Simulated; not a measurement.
# SrPtAs (P6_3/mmc): equation of state

An exercise on one series of results from a longer session: the logs are not shown, and one member is left open.

Program: an electronic-structure code. Level of theory: DFT PBE, scalar-relativistic, plane waves, PAW. These are calculated values, not measurements.

**The structure to begin with**

The structure is hexagonal, space group P6_3/mmc (No. 194). Conventional cell: a = 4.298 Å, b = 4.298 Å, c = 9.074 Å, α = 90.00°, β = 90.00°, γ = 120.00°. Around Sr (site symmetry -3m) lie 6 As at 3.36 Å and 6 Pt at 3.36 Å. As (site symmetry -6m2) is surrounded by 3 Pt at 2.48 Å and 6 Sr at 3.36 Å. Around Pt (site symmetry -6m2) lie 3 As at 2.48 Å.

Coordinates:

```cif
data_structure
_symmetry_space_group_name_H-M 'P 1'
_symmetry_Int_Tables_number 1
_cell_length_a 4.2980
_cell_length_b 4.2980
_cell_length_c 9.0741
_cell_angle_alpha 90.000
_cell_angle_beta 90.000
_cell_angle_gamma 120.000
_cell_volume 145.17
loop_
_atom_site_label
_atom_site_type_symbol
_atom_site_fract_x
_atom_site_fract_y
_atom_site_fract_z
_atom_site_occupancy
Sr1 Sr 0.00000 0.00000 0.50000 1
Sr2 Sr 0.00000 0.00000 0.00000 1
As1 As 0.33333 0.66667 0.75000 1
As2 As 0.66667 0.33333 0.25000 1
Pt1 Pt 0.33333 0.66667 0.25000 1
Pt2 Pt 0.66667 0.33333 0.75000 1
```

An earlier run at PBE left this cell at 24.195 Å³/atom and -0.03 GPa (12×12×6 mesh).

Volume factors to run: 0.980, 1.020, 0.960, 1.040.

The first run:

Contents of input.yaml:

```yaml
crystal:
  lattice:
    - [4.2691942961, 0.0, 0.0]
    - [-2.134597148, 3.6972307141, 0.0]
    - [0.0, 0.0, 9.0131985458]
  atoms:
    - { symbol: Sr, position: [0.0, 0.0, 0.5] }
    - { symbol: Sr, position: [0.0, 0.0, 0.0] }
    - { symbol: As, position: [0.3333333333, 0.6666666667, 0.75] }
    - { symbol: As, position: [0.6666666667, 0.3333333333, 0.25] }
    - { symbol: Pt, position: [0.3333333333, 0.6666666667, 0.25] }
    - { symbol: Pt, position: [0.6666666667, 0.3333333333, 0.75] }
basis:
  ecutwfc: 420
  ecutrho_ratio: 4
kpoints:
  mp_grid: { grid: [12, 12, 6] }
hamiltonian:
  xc: pbe
scf:
  occupations: { method: gaussian, width: 0.05 }
output:
  forces: true
  stress: true
  eigenvalues: true
relax:
  f_tol: 0.01
  max_steps: 40
  cell: { stress_tol: 0.1, fix: [volume] }
```

Command:

```sh
> dft run input.yaml --threads 2 --pin off --max-ram 5120MiB --backend cpu --events-out ev --progress --plain --runs-dir out
```

Among the steps run: Scaling the volume by 0.980; Scaling the volume by 1.020; Scaling the volume by 0.960; Volume × 1.040.

One table of the session follows, with a row left open; its other results are not shown here.

It belongs to the step «The fit». 

| volume (Å³/atom) | energy (meV/atom) | pressure (GPa) |
| --- | --- | --- |
| 23.227 | 8.36 | 2.90 |
| 23.711 | ? | ? |
| 24.195 | 0.00 | -0.03 |
| 24.679 | 2.01 | -1.29 |
| 25.163 | 7.63 | -2.42 |

**Question.** Estimate the row for volume (Å³/atom) = 23.711.

Worked estimate for «energy (meV/atom)». A straight line through the neighbours (23.227, 8.36) and (24.195, 0.00) gives 8.36 + (0.00 − 8.36) × (23.711 − 23.227) / (24.195 − 23.227) = 4.18; a parabola fitted to 3 rows on both sides gives 2.12.

The run gave: energy (meV/atom): 1.97; pressure (GPa): 1.36. In «energy (meV/atom)» the line misses by +2.21 and the parabola by +0.15.

Wall times with 6 atoms in the input, where recorded: PBE fixed-volume relaxation (4 runs), 91 s to 1.7 min each; PBE single point, 3.3 min. They ran on 2 threads of Intel Xeon at 2.5 GHz (Skylake/Cascade Lake). Each time covers all that its run computed. The hosts were shared, and the program was a development build.
